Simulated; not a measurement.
These are results of an electronic-structure code, DFT PBE, scalar-relativistic, plane waves, PAW, not measurements. Settings: cutoff 420 eV, Γ-centred meshes spaced at most about 0.3 Å⁻¹, and about 0.25 Å⁻¹ or finer for metals (2π included), Gaussian smearing. Collinear spin in cells that started with moments and kept them past the coarse steps, no spin elsewhere.

All energies are static (0 K, no zero-point motion).

Compare these two cells of LaFeO₃, each relaxed at this level.

A. (site moments Fe 2.4 μB)

```yaml
crystal:
  lattice:
    - [3.86246, 0.00000, 0.00000]
    - [0.00000, 3.86246, 0.00000]
    - [0.00000, 0.00000, 3.86246]
  atoms:
    - { symbol: La, position: [0.00000, 0.00000, 0.00000] }
    - { symbol: Fe, position: [0.50000, 0.50000, 0.50000] }
    - { symbol: O, position: [0.50000, 0.50000, 0.00000] }
    - { symbol: O, position: [0.00000, 0.50000, 0.50000] }
    - { symbol: O, position: [0.50000, 0.00000, 0.50000] }
```

B. (site moments Fe 2.7 (×2) μB)

```yaml
crystal:
  lattice:
    - [2.77004, 1.59928, 4.43511]
    - [-2.77004, 1.59928, 4.43511]
    - [0.00000, -3.19856, 4.43511]
  atoms:
    - { symbol: La, position: [0.25000, 0.25000, 0.25000] }
    - { symbol: La, position: [0.75000, 0.75000, 0.75000] }
    - { symbol: Fe, position: [0.00000, 0.00000, 0.00000] }
    - { symbol: Fe, position: [0.50000, 0.50000, 0.50000] }
    - { symbol: O, position: [0.30671, 0.19329, 0.75000] }
    - { symbol: O, position: [0.75000, 0.30671, 0.19329] }
    - { symbol: O, position: [0.19329, 0.75000, 0.30671] }
    - { symbol: O, position: [0.69329, 0.80671, 0.25000] }
    - { symbol: O, position: [0.25000, 0.69329, 0.80671] }
    - { symbol: O, position: [0.80671, 0.25000, 0.69329] }
```

Question: Which is lower in energy, and by how much?

Answer: B is lower, by 23 meV/atom. A has the cubic perovskite type, space group Pm-3m (No. 221), 11.5 Å³/atom and no gap on its mesh; B has space group R-3c (No. 167), 11.8 Å³/atom and no gap. Counting O atoms around Fe and La (those within 1.25 times the shortest such distance or 1.15 times the sum of covalent radii, 1.27 where that leaves under three; a plus sign parts nearer from farther groups), A has La 12, Fe 6 and B has La 3+6+3, Fe 6. Origin: A is a cell as deposited in COD, relaxed; B is a measured cell (COD), relaxed.

In such compounds of Fe a zero gap at this level may well be an artefact, since no Hubbard U is applied. Another magnetic order may lie lower.

Of two of the runs behind this (PBE cell relaxation; inputs of 5 to 10 atoms), the shorter took 83 s of wall time and the longer 17 min, on one thread of Intel Xeon Platinum 8488C (Sapphire Rapids). Launch command: `dft run input.yaml --threads 1 --pin off --max-ram 2560MiB --backend cpu --events-out ev --progress --plain --runs-dir out`. The hosts were shared with other jobs. The program was a development build.
